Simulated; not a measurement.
**PbO (Litharge): the effect of functional**

Crystal: PbO (Litharge).

```
Pb O
1.0
     3.96322    0.00000    0.00000
     0.00000    3.96322    0.00000
     0.00000    0.00000    4.97637
Pb O
2 2
Cartesian
  1.9816 0.0000 3.7820
  0.0000 1.9816 1.1943
  1.9816 1.9816 0.0000
  0.0000 0.0000 0.0000
```

The cell isn't the ideal one: volume scaled by 0.98.

Alike in all runs:

| Quantity | Value |
| --- | --- |
| Program | unnamed code |
| Task | single point |
| Potentials or basis | built-in PAW |
| k mesh | 7 × 7 × 6 |
| Occupations | fermi-dirac, width 0.05 eV |
| Spin | no spin polarisation |

| functional | cutoff | gap on the mesh (eV) | pressure (GPa) | largest force (eV/Å) |
| --- | --- | --- | --- | --- |
| LDA | 420 eV (not typed: the program's choice for these potentials) | 1.36 | -2.0 | 0.35 |
| r2SCAN | 500 eV (not typed: the program's choice for these potentials) | 1.68 | 1.5 | 0.12 |
| PBE | 420 eV (not typed: the program's choice for these potentials) | ? | ? | ? |

What does the run with functional PBE give?

gap on the mesh 1.38 eV; pressure 4.8 GPa; largest force 0.26 eV/Å.

Caveats: odd divisions of the mesh miss points on the zone boundary, where band edges often lie, so the gap on the mesh can be too wide; spin-orbit coupling is left out, which as a rule narrows the gap of such compounds by several tenths of an eV; the PAW data sets come from PBE, with cores solved anew for the run's functional, which leaves a small shift of forces and pressure (some runs).

A k mesh can miss the band edges.

Wall-clock times with 4 atoms in the input: PBE single point, 1.4 s; LDA single point, 1.5 s; r2SCAN single point, 3.4 s. They ran on 2 threads of Intel Xeon Platinum 8488C (Sapphire Rapids). Launch command: `dft run input.yaml --threads 2 --pin off --max-ram 5632MiB --backend cpu --events-out ev --progress --plain --runs-dir out`. The times give a sense of scale, and aren't a controlled comparison. The hosts were shared with other jobs. The program was a development build.
